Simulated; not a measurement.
## A run on CoSn$_{2}$ that went wrong

Someone meant to compute CoSn$_{2}$ with PBEsol, plane waves and PAW and wrote this input.

```yaml
crystal:
  lattice:
    - [-1.6841058025, 1.6841058025, 1.4438594445]
    - [1.6841058025, -1.6841058025, 1.4438594445]
    - [1.6841058025, 1.6841058025, -1.4438594445]
  atoms:
    - { symbol: Co, position: [0.25, 0.25, 0.0] }
    - { symbol: Co, position: [0.75, 0.75, 0.0] }
    - { symbol: Sn, position: [0.658, 0.158, 0.816] }
    - { symbol: Sn, position: [0.158, 0.342, 0.5] }
    - { symbol: Sn, position: [0.342, 0.842, 0.184] }
    - { symbol: Sn, position: [0.842, 0.658, 0.5] }
basis:
  ecutwfc: 420
kpoints:
  mp_grid: { grid: [8, 8, 8] }
hamiltonian:
  xc: pbesol
scf:
  occupations: { method: gaussian, width: 0.1 }
  max_iter: 52
output:
  forces: true
  stress: true
  eigenvalues: true
```

Command:

```bash
dft run input.yaml --threads 1 --pin off --max-ram 2560MiB --backend cpu --events-out ev --progress --plain --runs-dir out
```

The program printed (HF is the Harris–Foulkes energy, dr2 the density residual in eV):

```text
Pseudopotential: Co, paw, valence charge 17, recommended cutoff 420 eV (normal)
Pseudopotential: Sn, paw, valence charge 14, recommended cutoff 420 eV (normal)
Crystal: 6 atoms, lattice volume = 16.380 Å³
Basis set: ecut = 420 eV, 329 PW (Γ), exchange–correlation on 40×40×40 points (8 copies of the dense FFT grid, shifted against one another)
Bands: 54, of which v1, the nominal top of the filled ones, is band 45 counted from 1 (44 counted from 0)
Symmetry: 16 space group operations
Space group: I4/mcm (ITA 140), of the structure as read, at distance tolerance 2.5e-5 Å
k-points: 59 of 512
PAW frozen core: Co, regenerated for the run's functional, and the local potential with it (the file was generated under x = pbe(κ = 0.804, μ = 0.2195), c = pbe(β = 0.0667))
PAW frozen core: Sn, regenerated for the run's functional, and the local potential with it (the file was generated under x = pbe(κ = 0.804, μ = 0.2195), c = pbe(β = 0.0667))
Initial density: superposition of atomic densities, corrected by the library's trained network
SCF iter   1: HF=-33667.240810 eV  Δρ=3.87e0  dr2=9.41e2
SCF iter   2: HF=-33320.479767 eV  Δρ=1.62e0  dr2=2.58e2
SCF iter   3: HF=-33236.460342 eV  Δρ=4.86e-1  dr2=9.09e0
SCF iter   4: HF=-33211.064127 eV  Δρ=3.36e-1  dr2=1.38e1
   ...
SCF iter   8: HF=-33206.978505 eV  Δρ=9.73e-4  dr2=7.89e-5
SCF iter   9: HF=-33206.978168 eV  Δρ=1.53e-4  dr2=1.80e-6
SCF iter  10: F=-33206.978173 eV  HF=-33206.978173 eV  Δρ=2.27e-5  dr2=1.85e-8
SCF 1 converged in 10 iterations: F = -33206.978173 eV  dr2 = 1.85e-8
SCF converged after 10 iterations
Free energy (F): -33206.978173 eV
E sigma→0 (E₀):  -33206.972953 eV
Entropy (-TS):   -0.010441 eV (-1.740 meV/atom)
Fermi energy:    112.184191 eV
--- Forces (eV/Å), atoms counted from 1 ---
  atom   1  Co     0.00000000     0.00000000     0.00000000
  atom   2  Co     0.00000000     0.00000000     0.00000000
  atom   3  Sn    -3.67056593    -3.67056593     0.00000000
  atom   4  Sn     3.67056593    -3.67056593     0.00000000
  atom   5  Sn     3.67056593     3.67056593     0.00000000
  atom   6  Sn    -3.67056593     3.67056593     0.00000000
--- Stress (GPa, compression-positive) ---
    14492.309694       0.000000      -0.000000
        0.000000   14492.309694       0.000000
        0.000000      -0.000000   13745.918352
  P = ⅓ Tr σ = 14243.5126 GPa (142435.126 kbar)
```

Problem. What is the cause?
A. A relaxation cut at too few steps
B. A cutoff far under the potentials' need
C. Spin-orbit coupling without non-collinear spin
D. Lattice vectors converted from bohr twice
E. A charge on a gapped cell under fixed occupations

Solution. D. Every length is 0.529 of its true value, so the cell is crushed to 15 % of its volume. The cure is the vectors in angstrom.

The change to the input (which also takes the iteration limit of the reference run):

```diff
 crystal:
   lattice:
-    - [-1.6841058025, 1.6841058025, 1.4438594445]
-    - [1.6841058025, -1.6841058025, 1.4438594445]
-    - [1.6841058025, 1.6841058025, -1.4438594445]
+    - [-3.1825, 3.1825, 2.7285]
+    - [3.1825, -3.1825, 2.7285]
+    - [3.1825, 3.1825, -2.7285]
 scf:
-  max_iter: 52
```

The mended run converges, with a largest force of 0.873 eV/Å, no gap. The faulty run's energy lay 130 eV per atom higher.

Time of the mended run: 19 s on 1 thread of Intel(R) Xeon(R) Platinum 8488C (Sapphire Rapids), on a shared host, peak memory 0.57 GiB.